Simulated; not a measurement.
Wanted: the native input for a run.

```
Task                : band structure
Functional          : PBEsol
Potentials or basis : all-electron LAPW, scalar-relativistic
Cutoff              : 152 eV (chosen from the basis error)
Basis error allowed : 0.001 eV/atom
k mesh              : 8 × 8 × 8
Occupations         : fermi-dirac, width 0.05 eV
Spin                : no spin polarisation
```

Crystal: LaP.

```
La P
1.0
     0.00000    3.01250    3.01250
     3.01250    0.00000    3.01250
     3.01250    3.01250    0.00000
La P
1 1
Direct
  0.00000 0.00000 0.00000
  0.50000 0.50000 0.50000
```

The input as run:

input.yaml

```yaml
crystal:
  lattice:
    - [0.0, 3.0125, 3.0125]
    - [3.0125, 0.0, 3.0125]
    - [3.0125, 3.0125, 0.0]
  atoms:
    - { symbol: La, position: [0.0, 0.0, 0.0] }
    - { symbol: P, position: [0.5, 0.5, 0.5] }
kpoints:
  mp_grid: { grid: [8, 8, 8] }
  band_path:
    path:
      - [0.0, 0.0, 0.0]
      - [0.5, 0.0, 0.5]
      - [0.5, 0.25, 0.75]
      - [0.375, 0.375, 0.75]
      - [0.0, 0.0, 0.0]
      - [0.5, 0.5, 0.5]
      - [0.625, 0.25, 0.625]
      - [0.5, 0.25, 0.75]
    npoints: 10
scf:
  occupations: { method: fermi_dirac, width: 0.05 }
hamiltonian:
  xc: pbesol
  pseudopotentials: { kind: all_electron, lapw: { basis_error: 0.001 } }
output:
  forces: true
  stress: true
  eigenvalues: true
```

Potentials or basis: all-electron LAPW, scalar-relativistic.

Command:

```bash
$ dft run input.yaml --threads 2 --pin off --max-ram 6144MiB --backend cpu --events-out ev --progress --plain --runs-dir out
```

It gave:

| Item | Value |
| --- | --- |
| Pressure | -1.7 GPa |
| Band gap along the path | none (metal or under the smearing width) |

Caveat: spin-orbit coupling is left out, which moves the levels of the heavy elements.

Run time: 4.5 s on 2 threads of Intel(R) Xeon(R) Platinum 8488C (Sapphire Rapids), with other jobs on the host, peak memory 0.32 GiB.
